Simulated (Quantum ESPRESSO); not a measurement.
CuO (Tenorite):

```
Cu O
1.0
     2.34465   -1.71340    0.00000
     2.34465    1.71340    0.00000
    -0.86055    0.00000    5.05944
Cu O
2 2
Direct
  0.49680 0.00320 0.50000
  0.00320 0.49680 0.00000
  0.40560 0.57140 0.75370
  0.57140 0.40560 0.25370
```

* Program: Quantum ESPRESSO 7.5
* Task: single point
* Functional: PBEsol
* Potentials or basis: GBRV 1.5 PBEsol
* Cutoff: 762 eV
* Density cutoff: 6095 eV
* k mesh: 10 × 10 × 5
* Occupations: fermi-dirac, width 0.05 eV
* Spin: no spin polarisation

On this cell: pressure -2.2 GPa; largest force 0.763 eV/Å; band gap on the k mesh none (metal or under the smearing width).

The same run follows on a disturbed copy (atoms moved at random, drawn with an rms of 0.05 Å):

```xyz
4
Lattice="2.3447 -1.7134 0.0000 2.3447 1.7134 0.0000 -0.8606 0.0000 5.0594" Properties=species:S:1:pos:R:3 pbc="T T T"
Cu    0.7361   -0.8836    2.5056
Cu    1.2041    0.8387   -0.0138
O     1.6374    0.3040    3.8502
O     2.1001   -0.2780    1.3060
```

Question: What changes?

Answer: The energy (extrapolated to zero smearing) moves by +19.3 meV/atom; pressure -1.3 GPa; largest force 1.584 eV/Å; band gap on the k mesh none (metal or under the smearing width).

Forces on the atoms (eV/Å):
```
Cu  -0.211  0.229  0.851
Cu  -1.096  0.503  0.797
O    0.888 -0.818 -1.026
O    0.418  0.086 -0.622
```

Stress tensor (GPa, compression positive):
```
-1.04  0.01 -2.30
 0.01 -0.02  0.69
-2.30  0.69 -2.78
```

Caveats: the run has no spin polarisation; semilocal functionals often make such compounds metallic where correlation or magnetic order opens a gap, which also shifts bond lengths.

Of two timed runs behind this (PBEsol single point; inputs of 4 atoms), the shorter needed 83 s of wall time and the longer 3.5 min, on 2 MPI ranks of Arm Neoverse V1 or Arm Neoverse V2. Launch command of the longer: `OMP_NUM_THREADS=1 mpirun -n 2 pw.x -nk 2 -in pw.in > pw.out`. The hosts were shared with other jobs, which can slow a run.
